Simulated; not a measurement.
## CH₂Cl₂ on several surfaces: where does it stick?

Plane-wave DFT, PBE+D3(BJ), scalar-relativistic PAW potentials, cutoff 420 eV, no spin-orbit coupling; no spin polarisation. One CH₂Cl₂ on the relaxed slab of each surface, relaxed from 2 to 3 starts; the lowest end is kept. E_ads counts from the clean slab and the free molecule, negative is bound, no zero-point or thermal terms.

| surface | area per molecule (Å²) | slab thickness (Å) |
| --- | --- | --- |
| Nb (Im-3m)(100), top plane Nb | 43 | 4.9 |
| W (Im-3m)(110), top plane W | 28 | 4.5 |
| Au (Fm-3m)(111), top plane Au | 29 | 4.7 |

Problem. Order the surfaces by binding, and say what becomes of the molecule.

Solution.
```tsv
surface	E_ads (eV)	ends as	lowest atom over the slab (Å)
Nb (Im-3m)(100), top plane Nb	-7.82	Cl + Cl + H₂C	0.55
W (Im-3m)(110), top plane W	-0.99	one piece	2.07
Au (Fm-3m)(111), top plane Au	-0.54	one piece	2.54
```

Problem. What does that mean for selective growth or etching at 600 K?

Solution. Where it stays in one piece the residence time is τ = 10⁻¹³ s × exp(−E_ads/k_BT): W (Im-3m)(110), top plane W 10^-5 s, Au (Fm-3m)(111), top plane Au 10^-8 s. Where it came apart without a barrier in the relaxation, the energy is that of a reaction, and the way back is recombination. The spread of 7.28 eV between the strongest and the weakest surface is 141 k_BT, which favours Nb (Im-3m)(100), top plane Nb. Selectivity in a process also hangs on barriers, coverage, defects and the groups that really cover the surface; few starts were tried, so lower ends can exist.

Spin-orbit coupling, left out, matters for the members with heavy elements. Slabs are thin, meshes coarse (errors of a tenth or two of an eV), and their faces ideal or simply closed, not reconstructed as in a reactor.

Cost: about 440 core-minutes for the runs cited, on Intel Xeon Platinum 8259CL (Skylake/Cascade Lake), Arm Neoverse V2, AMD EPYC 9R45 (Zen 5) (shared hosts).